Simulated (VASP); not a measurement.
# CuO: relaxation of cell and atoms with revTPSS

Crystal: CuO.

```
Cu O
1.0
     4.16094    0.00000    0.00000
     0.00000    4.16094    0.00000
     0.00000    0.00000    3.88764
Cu O
3 3
Cartesian
  2.0805 0.0000 1.9438
  0.0000 2.0805 1.9438
  0.0000 0.0000 0.0000
  0.0000 0.0000 1.9438
  2.0805 0.0000 0.0000
  0.0000 2.0805 0.0000
```

Measurements of this composition are mostly on another form, of space group No. 15.

```yaml
Program: VASP 6.6.1
Task: relaxation of cell and atoms
Functional: revTPSS
Potentials_or_basis: VASP PAW PBE potentials, release 64 (Cu, O)
Cutoff: 600 eV
k_mesh: 7 × 7 × 7
Occupations: gaussian, width 0.05 eV
Spin: no spin polarisation
Further_INCAR_settings: ALGO = Normal; EDIFF = 1e-06; IBRION = 2; EDIFFG = -0.005; NSW = 40; ISIF = 3
```

```yaml
Relaxed_volume: 11.03 Å³/atom
Relaxed_cell: a = 4.111 Å, b = 4.111 Å, c = 3.915 Å, α = 90.00°, β = 90.00°, γ = 90.00°
Space_group_after_relaxing_to_0.05_Å: P4/mmm (No. 123)
Energy_gained_by_relaxing: 1.8 meV/atom
Ionic_steps: 6
Pressure_after_relaxing: 0.0 GPa
Band_gap_on_the_k_mesh: none (metal or under the smearing width)
```

Step by step:
| step | energy change (eV) | largest force (eV/Å) | pressure (GPa) | volume (Å³) |
| --- | --- | --- | --- | --- |
| 1 | 0.0000 | 0.0000 | -1.34 | 67.31 |
| 2 | -0.0075 | 0.0000 | 0.22 | 66.40 |
| 3 | -0.0079 | 0.0000 | 1.07 | 65.94 |
| 4 | -0.0080 | 0.0000 | 0.80 | 66.11 |
| 5 | -0.0104 | 0.0000 | -0.25 | 66.16 |
| 6 | -0.0106 | 0.0000 | 0.00 | 66.15 |

Final structure:
```
Cu O
1.0
     4.11066    0.00000    0.00000
     0.00000    4.11066    0.00000
     0.00000    0.00000    3.91492
Cu O
3 3
Direct
  0.50000 0.00000 0.50000
  0.00000 0.50000 0.50000
  0.00000 0.00000 0.00000
  0.00000 0.00000 0.50000
  0.50000 0.00000 0.00000
  0.00000 0.50000 0.00000
```

Levels at points of the mesh, in eV from the Fermi level:
```
           k point  band 22  band 23  band 24  band 25  band 26  band 27  band 28  band 29  band 30
(0.00, 0.00, 0.00)    -1.77    -1.52    -1.45    -1.45    -1.44    -1.35     1.25     6.38     7.96
```

Run time: 13 min on 1 thread of Intel(R) Xeon(R) 6975P-C (Granite Rapids) (shared host), peak memory 0.26 GiB.

Caveat: the PAW data sets were made with another functional, which shifts forces and pressure a little; an odd number of electrons without spin polarisation forces a metal; a magnetic or distorted state may lie lower; the run has no spin polarisation; semilocal functionals often make such compounds metallic where correlation or magnetic order opens a gap, which also shifts bond lengths.
